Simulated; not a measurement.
A plane-wave DFT run (scalar-relativistic PAW potentials unless the input names others): input and command.

```yaml
crystal:
  lattice:
    - [2.0205443731, 1.1665618377, 7.318029221]
    - [-2.0205443731, 1.1665618377, 7.318029221]
    - [0.0, -2.3331236755, 7.318029221]
  atoms:
    - { symbol: K, position: [0.0, 0.0, 0.0] }
    - { symbol: "Y", position: [0.5, 0.5, 0.5] }
    - { symbol: S, position: [0.2343078694, 0.2343078694, 0.2343078694] }
    - { symbol: S, position: [0.7656921306, 0.7656921306, 0.7656921306] }
basis:
  ecutwfc: 500
kpoints:
  mp_grid: { grid: [9, 9, 9] }
hamiltonian:
  xc: r2scan
scf:
  occupations: { method: gaussian, width: 0.02 }
  max_iter: [1, 2]
output:
  forces: true
  eigenvalues: true
  stress: true
```

```bash
dft run input.yaml --threads 1 --pin off --max-ram 2560MiB --backend cpu --events-out ev --progress --plain --runs-dir out
```

Problem. What will the program do with this input?

Solution. The program refuses it, because of a value of the wrong type (scf.max_iter: not typed → [1, 2]). Without that key it is accepted.

Abridged log:
```
Error: YAML parse error: error: line 19 column 13: expected string scalar
  --> <input>:19:13
   |
17 | scf:
18 |   occupations: { method: gaussian, width: 0.02 }
19 |   max_iter: [1, 2]
   |             ^ expected string scalar
20 | output:
21 |   forces: true
   |
```